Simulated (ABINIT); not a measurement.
Crystal: MnSe.

```
Se Mn
1.0
     0.00000    2.73429    2.73429
     2.73429    0.00000    2.73429
     2.73429    2.73429    0.00000
Se Mn
1 1
Direct
  0.50000 0.50000 0.50000
  0.00000 0.00000 0.00000
```

The cell is a database's computed one.

Base run:

```yaml
Program: ABINIT 10.8.3 (patched build)
Functional: PBEsol
Potentials_or_basis: PseudoDojo NC SR PBEsol v0.4.1 standard
Cutoff: 1143 eV
k_mesh: 6 × 6 × 6, with 4 shifts
Occupations: fermi-dirac, width 0.05 eV
Spin: collinear spin, ferromagnetic start
Starting_moments: "[0.0, 4.0] μB"
```

Its results: pressure -6.0 GPa; net moment 4.80 μB per cell; site moments Se +0.10; Mn +4.09 μB.

Question: The run is repeated on the same cell with these changes: k mesh from 6 × 6 × 6, with 4 shifts to 6 × 6 × 6. What comes out?

Answer: Pressure -7.2 GPa; net moment 4.67 μB per cell; site moments Se +0.07; Mn +4.02 μB.

Caveats: a cell with one magnetic atom can't hold antiferromagnetic order, which such compounds often take.

Time and hardware: of two timed runs behind this (inputs of 2 atoms), the shorter needed 2.4 min of wall time and the longer 12 min, on one thread of Arm Neoverse V1. For example: PBEsol single point, 2.4 min. The hosts were shared, so the times are rough.
